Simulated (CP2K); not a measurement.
## CoO under changes of volume

One of the cells (9.684 Å³/atom); the others are scaled copies at fixed shape and fractional positions:

```
CELL_PARAMETERS angstrom
3.01440 0.00000 0.00000
1.50720 2.61054 0.00000
1.50720 0.87018 2.46124
ATOMIC_POSITIONS crystal
Co 0.00000 0.00000 0.00000
O 0.50000 0.50000 0.50000
```

- Program: CP2K 2026.2
- Functional: PBEsol
- Potentials or basis: POTENTIAL_UZH Co GTH-PBE-q17, O GTH-PBE-q6; TZVP-MOLOPT-PBE-GTH basis
- Density cutoff: 11565 eV
- k mesh: 11 × 11 × 11
- Occupations: fermi-dirac, width 0.05 eV
- Spin: collinear spin, ferromagnetic start
- Starting moments: [2.0, 0.0] μB

```tsv
volume (Å³/atom)	energy over the lowest point (meV/atom)	pressure (GPa)	moment (μB per cell)
9.103	0.83	2.8	2.96
9.297	0.00	-1.5	2.99
9.490	?	?	?
9.684	13.35	-9.1	3.00
9.878	26.54	-12.3	3.00
10.071	43.43	-15.2	3.00
10.265	63.62	-17.8	3.00
```

What does the run at 9.490 Å³/atom give?

Energy over the lowest point 4.34 meV/atom; pressure -5.5 GPa; moment 2.99 μB per cell.

Worked out: A Birch-Murnaghan fit of order 3 (a polynomial in V^(-2/3)) to the other rows has its minimum at 9.23 Å³/atom with B0 = V·E''(V) = 214 GPa and B' = 4.4. It gives 4.33 meV/atom at 9.490 Å³/atom, against the run's 4.34, and -dE/dV = -5.6 GPa, against -5.5. A parabola through the other rows of the moment, of slope 0.0492 μB per Å³/atom there, gives 2.99 μB, against the run's 2.99.

Energies are extrapolated to zero smearing.

Caveats: the potentials were made for another functional, which shifts forces and pressure; the basis of atomic orbitals isn't converged, which shifts pressures, moduli and gaps; a cell with one magnetic atom can't hold antiferromagnetic order, which such compounds often take.

Run times: 7 timed runs behind this (PBEsol single point; inputs of 2 atoms) took 2.7 to 7.8 min of wall time each (median 3.2 min), on one thread of Arm Neoverse V1. Launch command: `OMP_NUM_THREADS=1 cp2k.psmp -i coo_eos.inp -o coo_eos.out`. The hosts were shared with other jobs.
